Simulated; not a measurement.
Calculated with an electronic-structure code: Sr$_{2}$AlPd$_{2}$, single run

Launch command:

```bash
dft run input.yaml --threads 1 --pin off --max-ram 2560MiB --backend cpu --events-out ev --progress --plain --runs-dir out
```

Input:

```yaml
crystal:
  lattice:
    - [-5.156753, 0.0, 2.992546]
    - [5.156753, 0.0, 2.992546]
    - [0.0, 7.715646, 2.992546]
  atoms:
    - { symbol: Sr, position: [0.30638, 0.6416, 0.09872] }
    - { symbol: Sr, position: [0.74032, 0.4051, 0.90128] }
    - { symbol: Sr, position: [0.3916, 0.55638, 0.59872] }
    - { symbol: Sr, position: [0.1551, 0.99032, 0.40128] }
    - { symbol: Pd, position: [0.74642, 0.069, 0.24458] }
    - { symbol: Pd, position: [0.31358, 0.991, 0.75542] }
    - { symbol: Pd, position: [0.819, 0.99642, 0.74458] }
    - { symbol: Pd, position: [0.741, 0.56358, 0.25542] }
    - { symbol: Al, position: [0.0, 0.0, 0.0] }
    - { symbol: Al, position: [0.75, 0.25, 0.5] }
  symmetry: { tolerance: 0.0003 }
kpoints:
  mp_grid: { grid: [4, 4, 4], shift: [0, 0, 0] }
magnetization:
  spin_polarized: false
scf:
  occupations: { method: fermi_dirac }
hamiltonian:
  pseudopotentials: { kind: paw }
  xc: pbe
  hubbard: { sites: [{ species: Pd, l: d, u_eff: 5.0 }], double_counting: fll }
basis:
  ecutwfc: 420
output:
  forces: true
  stress: true
  eigenvalues: true
total_charge: -1
```

Origin of the cell: a database entry, scaled a little.

The smearing width isn't typed, so it takes its default of 0.1 eV.

Output (shortened):

```
SCF iter   1: F=—  HF=-43190.228507 eV  Δρ=3.38e-1  dr2=5.19e2
SCF iter   2: F=—  HF=-43140.733525 eV  Δρ=1.34e-1  dr2=3.64e1  defer=2
SCF iter   3: F=—  HF=-43135.353542 eV  Δρ=4.08e-2  dr2=3.00e0  defer=2
SCF iter   4: F=—  HF=-43135.885820 eV  Δρ=4.71e-3  dr2=1.02e-1
SCF iter   5: F=—  HF=-43135.879133 eV  Δρ=2.76e-3  dr2=4.17e-2  defer=1
SCF iter   6: F=—  HF=-43135.873371 eV  Δρ=5.42e-4  dr2=1.59e-3
SCF iter   7: F=—  HF=-43135.873141 eV  Δρ=1.73e-4  dr2=1.81e-4
SCF iter   8: F=—  HF=-43135.873117 eV  Δρ=7.24e-5  dr2=3.27e-5
SCF iter   9: F=—  HF=-43135.873393 eV  Δρ=3.78e-5  dr2=8.75e-6
SCF iter  10: F=-43135.873392 eV  HF=-43135.873392 eV  Δρ=3.91e-6  dr2=4.96e-8
SCF 1 converged in 10 iterations: F = -43135.873392 eV  dr2 = 4.96e-8
SCF converged after 10 iterations
Free energy (F): -43135.873392 eV
Harris-Foulkes:  -43135.873392 eV  (|F-HF|=1.49e-8)
Internal energy: -43135.721879 eV  (E = F + TS)
E sigma→0 (E₀):  -43135.797635 eV
Entropy (-TS):   -0.151512 eV (-15.151 meV/atom)
Fermi energy:    10.960272 eV
--- Per-component energies (eV) ---
  E_band       = -1489.017287
  E_kinetic    = 3121.304451
  E_local      = -14496.509996  (includes V_loc(G=0)·N_el)
  E_nonlocal   = 1704.219601
  E_hartree    = 5674.281692
  E_xc         = -1462.307825
  E_vxc        = -1571.755684  (∫ρ·V_xc dr)
  E_hubbard    = 2.491819  (on-site DFT+U / exact-exchange correction)
  E_vhub       = -92.449446  (the Hubbard potential's part of the band-sum identity)
  E_paw        = -26722.770566  (= ΣΔE_a)
  E_vpaw       = -1502.383269  (= ΣTr[D̂ρ^β])
  E_aug_tail   = 0.000822  (compensation charges beyond the density's cutoff)
  E_ewald      = -10956.431877
  E_smearing   = -0.151512  (= −TS)
  E_deformation_potential = -17.120217  (in the stress; not in F)
  Σ components = -43135.873392   (vs F -43135.873392, Δ=0.00e0)
--- Forces (eV/Å), atoms counted from 1 ---
  atom   1  Sr    -0.041260    -0.002942     0.003897
  atom   2  Sr     0.041260     0.002942     0.003897
  atom   3  Sr     0.041260    -0.002942     0.003897
  atom   4  Sr    -0.041260     0.002942     0.003897
  atom   5  Pd     0.079111    -0.026245    -0.161707
  atom   6  Pd    -0.079111     0.026245    -0.161707
  atom   7  Pd    -0.079111    -0.026245    -0.161707
  atom   8  Pd     0.079111     0.026245    -0.161707
  atom   9  Al     0.000000     0.000000     0.315790
  atom  10  Al     0.000000     0.000000     0.315790
  max |Σ_I F_I| component: 3.43e-4 eV/Å
--- Stress (GPa, compression-positive) ---
        2.178572       0.000000       0.000000
        0.000000       1.601318       0.000000
        0.000000       0.000000       0.616836
  P = ⅓ Tr σ = 1.4656 GPa (14.656 kbar)
Occupation matrices written to <dir>
```

Caveats: charged cell with a uniform background, whose pressure depends on convention; no moments, though an odd count or open d shells may carry them; the k mesh is coarse if the cell is a metal.

Time: 45 s on 1 thread of Arm Neoverse V1, with other jobs on the host, peak memory 0.64 GiB, from the program's own first density.
